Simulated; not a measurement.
Runs of the program on ReSe2. The typed cell holds 12 atoms: a = 6.606 Å, b = 6.720 Å, c = 6.727 Å, α = 91.82°, β = 104.93°, γ = 118.93°.

| task | level | cell | points for each segment of the path | gap on the mesh (eV) | pressure (GPa) | relaxed volume (Å³/atom) | largest force (eV/Å) |
| --- | --- | --- | --- | --- | --- | --- | --- |
| relaxation of cell and atoms | PBEsol | relaxed | - | 1.16 | 0.0 | 21.20 | 0.01 |
| relaxation of cell and atoms | revPBE+D3(BJ) | relaxed | - | 0.85 | 0.0 | 19.37 | 0.01 |
| band structure | BLYP | as given | 10 | 0.74 | 14.3 | - | (a) |
| relaxation of cell and atoms | RPBE | relaxed | - | (c) | 0.0 | 28.84 | 0.01 |
| relaxation of cell and atoms | BLYP+D3(BJ) | relaxed | - | (b) | 0.0 | 19.93 | - |

Alike in all rows: potentials or basis built-in PAW; no spin polarisation; k mesh 5 × 5 × 4; cutoff (eV) 420; smearing fermi-dirac 0.05 eV.

**Question.** Estimate the missing entries.

**Answer.** (a) 3.49; (b) 0.84; (c) 1.21.

Caveats: spin-orbit coupling is left out, which moves the levels of the heavy elements; the PAW data sets come from PBE, with cores solved anew for the run's functional, which leaves a small shift of forces and pressure; odd divisions of the mesh miss points on the zone boundary, where band edges often lie, so the gap on the mesh can be too wide (some runs); the plane-wave basis is chosen anew once the cell has moved, so the energies of steps on either side of that aren't comparable (some runs); forces of over 1 eV/Å show positions far from the minimum, so gaps and moduli don't describe the material at rest (some runs); the volume moved by over 15 % (some runs); the volume moved by +39 % from the deposited cell, more than functionals usually miss (some runs).

A k mesh can miss the band edges, and the runs leave out spin-orbit coupling on Re, Se.

Runs at the PBE level aren't shown here.

Wall times with 12 atoms in the input: BLYP band structure, 86 s; PBEsol cell relaxation, 5.1 min; BLYP+D3(BJ) cell relaxation, 8.3 min; revPBE+D3(BJ) cell relaxation, 12 min; RPBE cell relaxation, 15 min. They ran on 4 threads of Intel Xeon at 2.5 GHz (Skylake/Cascade Lake). Launch command: `dft run input.yaml --threads 4 --pin off --max-ram 11264MiB --backend cpu --events-out ev --progress --plain --runs-dir out`. The times give a sense of scale, and aren't a controlled comparison. The hosts were shared, and the program was a development build.
